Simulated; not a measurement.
Response properties of LiPd (Pm-3m)

The conventional cell has a = 2.939 Å, b = 2.939 Å, c = 2.939 Å, α = 90.00°, β = 90.00°, γ = 90.00°. Around Li (atom 1) lie 8 Pd at 2.55 Å. Pd (atom 2) is surrounded by 8 Li at 2.55 Å.

The program runs use the cell relaxed by PAW under their functional.

(1) What do its conduction electrons give? (PBEsol, all-electron LAPW, scalar-relativistic; a = 2.939 Å; k mesh 12×12×12, fine mesh 20×20×20, Fermi-Dirac smearing of 0.100 eV, basis error target 1 meV/atom)

(2) How stiff is it? (PBEsol, all-electron LAPW, scalar-relativistic; a = 2.939 Å; k mesh 16×16×16, strains of ±0.005, Fermi-Dirac smearing of 0.080 eV, basis error target 0.5 meV/atom)

(3) How does it vibrate? (PBEsol, all-electron LAPW, scalar-relativistic; a = 2.939 Å; k mesh 12×12×12, Fermi-Dirac smearing of 0.050 eV, basis error target 0.5 meV/atom; q mesh 2×2×2)

Results:

(1) Fermi-surface sums: N(E_F) = 0.44 states/eV/atom, ħω_p (r.m.s. of x, y, z) = 7.4 eV, Fermi speed = 0.63×10⁶ m/s.

(2) Elastic moduli (Hill averages, relaxed ions; θ_D from sound speeds over directions): B = 85.7 GPa, G = 33.8 GPa, C11 = 111 GPa, C44 = 50.0 GPa, ν = 0.325, θ_D = 301 K.

(3) Harmonic phonons by finite displacements (negative means unstable): highest mode = 454 cm⁻¹, lowest at X = 100 cm⁻¹, lowest at M = 83.5 cm⁻¹, lowest at R = 139 cm⁻¹, highest at Γ = 393 cm⁻¹.

Limits of these numbers: these sums move with the mesh, by several per cent and more for small sheets (Fermi surface); responses of metals move with mesh and smearing (moduli, phonons).

Wall time of the runs, where recorded: PBEsol band structure (2 atoms), 1.9 min on one thread of Arm Neoverse V1; PBEsol elastic-constant run (2 atoms), 5.2 min on one thread of Arm Neoverse V1; PBEsol phonon run, 14 min on one thread of Intel Xeon Platinum 8488C (Sapphire Rapids). Each time covers all that its run computed. The hosts were shared, so the times are rough. The program was a development build.
